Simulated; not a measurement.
## GdIn, one cell by several methods

```yaml
crystal:
  lattice:
    - [3.79966, 0.00000, 0.00000]
    - [0.00000, 3.79966, 0.00000]
    - [0.00000, 0.00000, 3.79966]
  atoms:
    - { symbol: Gd, position: [0.00000, 0.00000, 0.00000] }
    - { symbol: In, position: [0.50000, 0.50000, 0.50000] }
```

Atom numbers follow the list: Gd1, In2.

The cell is the one relaxed in the Materials Project (mp-21005), not relaxed further here; entries there can be hypothetical.

Semilocal functionals without a Hubbard term describe localised f shells poorly; where the shell is localised, the real material differs.

The magnetic state is the one reached from the start moments; no search over orders was made, so it needn't be the ground state.

Spin–orbit coupling is left out, though it moves levels of the heavy atoms by tenths of an eV or more.

All numbers are computed: DFT, LDA, PAW with the program's default frozen-core files, scalar-relativistic; DFT, LDA, all-electron LAPW, scalar-relativistic.

For PAW: a Γ-centred 9×9×9 k mesh, Fermi–Dirac smearing of 0.05 eV, cutoff 420 eV, spin-polarised from start moments Gd1 7 μB; the PAW files were made with PBE, and the program remakes their frozen cores for this functional. LAPW targets a basis error of 1 meV/atom. The runs share mesh, smearing and spin set-up. Plane-wave (PAW) pressures include the program's estimate of the Pulay term.

Stress and pressure are positive in compression.

Levels count from the Fermi level.

```csv
quantity,PAW,LAPW
pressure (GPa),-4.45,-4.43
moment of the cell (μB),7.167,7.165
highest filled spin-up level at Γ (eV),-0.576,-0.572
lowest empty spin-up level at Γ (eV),3.134,3.134
highest filled spin-up level at M (eV),-0.605,-0.601
lowest empty spin-up level at M (eV),2.009,2.014
highest filled spin-up level at X (eV),-0.156,-0.152
lowest empty spin-up level at X (eV),0.458,0.462
```

PAW's pressure differs from the LAPW value by -0.02 GPa.

Cost: of two timed runs behind this (inputs of 2 atoms), the shorter took 6.6 s of wall time and the longer 19 s, on one thread (processor not recorded). The program was a development build.
